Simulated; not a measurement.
Runs of the program on CuPd (Skaergaardite). The structure is cubic, space group Pm-3m (No. 221). Conventional cell: a = 2.988 Å, b = 2.988 Å, c = 2.988 Å, α = 90.00°, β = 90.00°, γ = 90.00°. Pd (site symmetry m-3m) is surrounded by 8 Cu at 2.59 Å. Cu (site symmetry m-3m) is surrounded by 8 Pd at 2.59 Å.

```tsv
level	cutoff (eV)	gap on the mesh (eV)	pressure (GPa)	relaxed volume (Å³/atom)
PBEsol	420	none	0.0	12.99
BLYP	420	none	0.0	14.58
RPBE	420	none	0.0	14.14
r2SCAN	500	none	0.0	(a)
revPBE	420	none	0.0	(b)
```

Alike in all rows: task relaxation of cell and atoms; potentials or basis built-in PAW; no spin polarisation; cell relaxed; k mesh 9 × 9 × 9; smearing fermi-dirac 0.05 eV.

Problem. Fill in the values left out.

Solution. (a) 13.24; (b) 14.02.

Caveats: the plane-wave basis is chosen anew once the cell has moved, so the energies of steps on either side of that aren't comparable; the PAW data sets come from PBE, with cores solved anew for the run's functional, which leaves a small shift of forces and pressure.

A k mesh can miss the band edges, and the runs leave out spin-orbit coupling on Pd.

A gap of «none» marks a metal or a gap under the smearing width.

Runs at the PBE level aren't shown here.

Wall time of the runs with 2 atoms in the input: PBEsol cell relaxation, 2.6 s; BLYP cell relaxation, 4.4 s; r2SCAN cell relaxation, 5.5 s; revPBE cell relaxation, 6 s; RPBE cell relaxation, 6.5 s. They ran on 2 threads of Intel Xeon Platinum 8259CL (Skylake/Cascade Lake). Each time covers all that its run computed. The hosts were shared, so the times are rough. The program was a development build.
